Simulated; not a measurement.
# C interstitial in HfO₂

Level of theory: DFT PBE, scalar-relativistic, plane waves, PAW. (420 eV cutoff, 2×2×2 k-mesh, shifted by half a step, Gaussian smearing of 0.01 eV, no spin polarisation)

Host crystal, relaxed:

```
Hf O
1.0
     3.60430    0.00000    0.00000
     0.00000    3.60430    0.00000
     0.00000    0.00000    5.26397
Hf O
2 4
Direct
  0.50000 0.50000 0.50000
  0.00000 0.00000 0.00000
  0.00000 0.50000 0.69325
  0.50000 0.00000 0.80675
  0.50000 0.00000 0.30675
  0.00000 0.50000 0.19325
```

Supercell of 48 atoms, rows in host cell vectors: 0 -2 -1; 2 0 1; -2 0 1. Atoms relax at the host's cell, keeping the symmetry that the supercell leaves at the site. The cell is small, so energies carry finite-size errors of tenths of an eV. The host's Kohn–Sham gap is 4.67 eV. Atoms are taken from and returned to the elements' standard states.

Spin-orbit coupling is left out, which matters for the bands and energies of heavy elements.

Defect: C interstitial at (0.000, 0.000, 0.500) of the host cell.

**Question.** What is the formation energy of the neutral defect?

**Answer.** 9.09 eV.

**Question.** Does the neutral defect carry a moment, and how do its surroundings relax?

**Answer.** The neutral run had no spin polarisation, so a moment wasn't tested. The nearest neighbours before are 4 O at 2.07 Å, 4 O at 2.42 Å; after relaxation the atoms near the site are 4 O at 2.11 Å, 2 Hf at 2.30 Å, 4 O at 2.54 Å; the largest move is 0.33 Å.

Timing: 5 of the runs behind this (inputs of 2 to 49 atoms) took 2.5 s to 9.2 min of wall time each (median 23 s), on 1 to 4 threads of Arm Neoverse V1 or Arm Neoverse V2 (where recorded). For example: PBE single point (48 atoms), 23 s on 4 threads; PBE relaxation (49 atoms), 9.2 min on 4 threads. The times give a sense of scale, and aren't a controlled comparison. Some machines were shared, so the times are rough. The program was a development build.
